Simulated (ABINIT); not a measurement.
# TiSi (Cmmm) in ABINIT: phonons with PBE

Aim: the phonons of TiSi with PBE.

Everything below comes from runs of ABINIT 10.8.3 (patched build). Logs are shortened: lines on timing, memory, paths and dates and some standing lists are left out, and cuts for length are marked. The log counts tension as positive stress, the text compression.

## 1. The undisturbed crystal

The structure is orthorhombic, space group Cmmm (No. 65). The conventional cell has a = 3.632 Å, b = 4.235 Å, c = 3.804 Å, α = 90.00°, β = 90.00°, γ = 90.00°. Ti (site symmetry mmm) has 8 Si at 2.63 to 2.85 Å and 4 Ti at 2.79 Å as nearest neighbours. Si (site symmetry mmm) is surrounded by 8 Ti at 2.63 to 2.85 Å and 4 Si at 2.79 Å.

The cell comes from a database or a generator and needn't be the stable form of this composition.

## 2. Phonons, PBE (cell relaxed at zero pressure by an earlier run)

Contents of run.abi:

```
# Datasets
ndtset 2

# Pseudopotentials
pp_dirpath "./"
pseudos "Ti.GGA_PBE-JTH.xml, Si.GGA_PBE-JTH.xml"

# Structure
acell 3*1.0
rprim
     3.4635762694    -3.9738227132     0.0000000000
     3.4635762694     3.9738227132     0.0000000000
     0.0000000000     0.0000000000     7.1869480424
ntypat 2
znucl 22 14
natom 2
typat 1 2
chkprim 0
chksymtnons 0
tolsym 1.0e-6
xred
            1/2            1/2            0.0
            0.0            0.0            1/2

# Plane-wave basis
ecut 15.0
pawecutdg 30.0
pawxcdev 0
ecutsm 0.5

# k points
ngkpt 12 12 8
nshiftk 1
shiftk 0.0 0.0 0.0

# Exchange and correlation
ixc 11

# Bands and occupations
nband 16
occopt 7
tsmear 0.136 eV

# SCF cycle
nstep 80

# Output
prteig 0
prtebands 0
prtwf 0
prtden 0
prtpot 0

# Dataset 1: ground state
kptopt1 1
tolvrs1 1.0e-11
prtwf1 1
tolwfr1 1.0e-14
nbdbuf1 4
nline1 6

# Dataset 2: response at q = 0 to atomic displacements
rfphon2 1
rfatpol2 1 2
rfdir2 1 1 1
getwfk2 1
kptopt2 2
nqpt2 1
qpt2 0.0 0.0 0.0
tolvrs2 1.0e-9
```

Contents of mrgddb.in:

```
merged_DDB
TiSi
2
runo_DS1_DDB
runo_DS2_DDB
```

Contents of anaddb.abi:

```
ddb_filepath "merged_DDB"
output_file "anaddb.abo"
outdata_prefix "ana"
asr 1
chneut 0
dipdip 0
dieflag 0
enunit 0
eivec 1
nph1l 1
qph1l 0.0 0.0 0.0 1.0
```

Potentials or basis: JTH PAW PBE v2.0.

On the command line:

```
$ abinit run.abi > log 2>&1
$ mrgddb < mrgddb.in > mrgddb.log 2>&1
$ anaddb anaddb.abi > anaddb.log 2>&1
```

run.abo:

```text
.Version 10.8.3 of ABINIT
 DATASET    1 : space group Cm m m (# 65); Bravais oC (1-face-center ortho.)
================================================================================
 Values of the parameters that define the memory need for DATASET  1.
     intxc =       0    ionmov =       0      iscf =      17    lmnmax =      18
     lnmax =       6     mgfft =      27  mpssoang =       3    mqgrid =    3001
     natom =       2  nloc_mem =       2    nspden =       1   nspinor =       1
    nsppol =       1      nsym =       8    n1xccc =       1    ntypat =       2
    occopt =       7   xclevel =       2
       mpw =         562          nfft =       10800          nkpt =         215
 PAW method is used; the additional fine FFT grid is defined by:
   mgfftf=        36    nfftf =     26244
================================================================================
================================================================================

 DATASET    2 : space group Cm m m (# 65); Bravais oC (1-face-center ortho.)
================================================================================
 Values of the parameters that define the memory need for DATASET  2 (RF).
     intxc =       0      iscf =       7    lmnmax =      18     lnmax =       6
     mgfft =      27  mpssoang =       3    mqgrid =    3001     natom =       2
  nloc_mem =       2    nspden =       1   nspinor =       1    nsppol =       1
      nsym =       8    n1xccc =       1    ntypat =       2    occopt =       7
   xclevel =       2
      nfft =       10800          nkpt =         580
================================================================================
================================================================================

--------------------------------------------------------------------------------
------------- Echo of variables that govern the present computation ------------
--------------------------------------------------------------------------------
 -outvars: echo values of preprocessed input variables --------
            acell      1.0000000000E+00  1.0000000000E+00  1.0000000000E+00 Bohr
              amu      4.78800000E+01  2.80855000E+01
          chkprim           0
      chksymtnons           0
             ecut      1.50000000E+01 Hartree
           ecutsm      5.00000000E-01 Hartree
           getwfk1          0
           getwfk2          1
             iscf1         17
             iscf2          7
                       outvar_i_n : Printing only first  50 k-points.
              ixc          11
           jdtset        1    2
                       outvar_i_n : Printing only first  50 k-points.
           kptopt1          1
           kptopt2          2
         kptrlatt       12    0    0      0   12    0      0    0    8
          kptrlen      5.74955843E+01
            natom           2
            nband1         16
            nband2         16
           nbdbuf1          4
[... 305 lines left out ...]

 getcut: wavevector=  0.0000  0.0000  0.0000  ngfft=  20  20  27
         ecut(hartree)=     15.000   => boxcut(ratio)=   2.07500

 Fine grid specifications (used for densities):

 getcut: wavevector=  0.0000  0.0000  0.0000  ngfft=  27  27  36
         ecut(hartree)=     30.000   => boxcut(ratio)=   2.00073
--------------------------------------------------------------------------------

 ==>  initialize data related to q vector <==

 The list of irreducible perturbations for this q vector is:
    1)    idir= 1    ipert=   1
    2)    idir= 3    ipert=   1
    3)    idir= 1    ipert=   2
    4)    idir= 3    ipert=   2

================================================================================

 The perturbation idir=   2  ipert=   1 is
 symmetric of a previously calculated perturbation.
 So, its SCF calculation is not needed.

 The perturbation idir=   2  ipert=   2 is
 symmetric of a previously calculated perturbation.
 So, its SCF calculation is not needed.

--------------------------------------------------------------------------------
 Perturbation wavevector (in red.coord.)   0.000000  0.000000  0.000000
 Perturbation : displacement of atom   1   along direction   1
 Found     2 symmetries that leave the perturbation invariant.
 symkpt : the number of k-points, thanks to the symmetries,
 is reduced to   370 .
[... 239 lines left out ...]
 2DEtotal=    0.4214900702E+01 Ha. Also 2DEtotal=    0.114693290995E+03 eV
    (2DErelax=   -5.6464643050E+01 Ha. 2DEnonrelax=    6.0679543752E+01 Ha)
    (  non-var. 2DEtotal :    4.2148959498E+00 Ha)

================================================================================

 ---- first-order wavefunction calculations are completed ----

 ==> Compute Derivative Database <==

  Dynamical matrix, in cartesian coordinates,
   if specified in the inputs, asr has been imposed
     j1       j2             matrix element
  dir pert dir pert     real part    imaginary part

   1    1   1    1         0.0589801253         0.0000000000
   1    1   1    2        -0.0589801253         0.0000000000

   2    1   2    1         0.0108311195         0.0000000000
   2    1   2    2        -0.0108311195         0.0000000000
[... 10 lines left out ...]
   3    2   3    1        -0.0823730854         0.0000000000
   3    2   3    2         0.0823730854         0.0000000000

  Phonon wavevector (reduced coordinates) :  0.00000  0.00000  0.00000
 Phonon energies in Hartree :
   0.000000E+00  0.000000E+00  0.000000E+00  5.793572E-04  1.351957E-03
   1.597727E-03
 Phonon frequencies in cm-1    :
   0.000000E+00  0.000000E+00  0.000000E+00  1.271542E+02  2.967202E+02
   3.506606E+02

== END DATASET(S) ==============================================================
================================================================================

 -outvars: echo values of variables after computation  --------
            acell      1.0000000000E+00  1.0000000000E+00  1.0000000000E+00 Bohr
           etotal1    -6.2675600175E+01
           etotal2     4.2149007022E+00
            fcart1    -0.0000000000E+00 -0.0000000000E+00 -0.0000000000E+00
                      -0.0000000000E+00 -0.0000000000E+00 -0.0000000000E+00
            fcart2     0.0000000000E+00  0.0000000000E+00  0.0000000000E+00
                       0.0000000000E+00  0.0000000000E+00  0.0000000000E+00
            rprim      3.4635762694E+00 -3.9738227132E+00  0.0000000000E+00
                       3.4635762694E+00  3.9738227132E+00  0.0000000000E+00
                       0.0000000000E+00  0.0000000000E+00  7.1869480424E+00
           strten1     2.3949476509E-05  9.1202046364E-06 -1.4878391933E-05
                       0.0000000000E+00  0.0000000000E+00  0.0000000000E+00
           strten2     0.0000000000E+00  0.0000000000E+00  0.0000000000E+00
                       0.0000000000E+00  0.0000000000E+00  0.0000000000E+00
           xangst      1.8328456287E+00  0.0000000000E+00  0.0000000000E+00
                       0.0000000000E+00  0.0000000000E+00  1.9015845587E+00
             xred      5.0000000000E-01  5.0000000000E-01  0.0000000000E+00
                       0.0000000000E+00  0.0000000000E+00  5.0000000000E-01
 Calculation completed.
```

anaddb.abo:

```text
.Version 10.8.3 of ANADDB
================================================================================

 -outvars_anaddb: echo values of input variables ----------------------

 Miscellaneous information :
       eivec         1
[... 83 lines left out ...]
  3.0 -3.0 -1.0  1.0 -1.0  1.0 -1.0  1.0
 Symmetry characters of vibration mode #   4
  1.0 -1.0  1.0 -1.0 -1.0  1.0 -1.0  1.0
 Symmetry characters of vibration mode #   5
  1.0 -1.0 -1.0  1.0 -1.0  1.0  1.0 -1.0
 Symmetry characters of vibration mode #   6
  1.0 -1.0 -1.0  1.0  1.0 -1.0 -1.0  1.0

================================================================================

 anaddb : the run completed successfully.
```

It took 14 min on 1 thread of Intel Xeon 6975P-C (Granite Rapids), shared host; peak memory 0.55 GiB.

What came out:

```
Free energy                   : -1705.4900 eV
Pressure                      : -0.2 GPa
Band gap on the k mesh        : none (metal or under the smearing width)
Highest phonon frequency at Γ : 351 cm⁻¹
```

Stress tensor (GPa, compression positive):
```
-0.70  0.00  0.00
 0.00 -0.27  0.00
 0.00  0.00  0.44
```

Phonon frequencies in cm⁻¹ (negative: imaginary):
```csv
q point,frequencies
"(0.000, 0.000, 0.000)",0 0 0 127 297 351
```
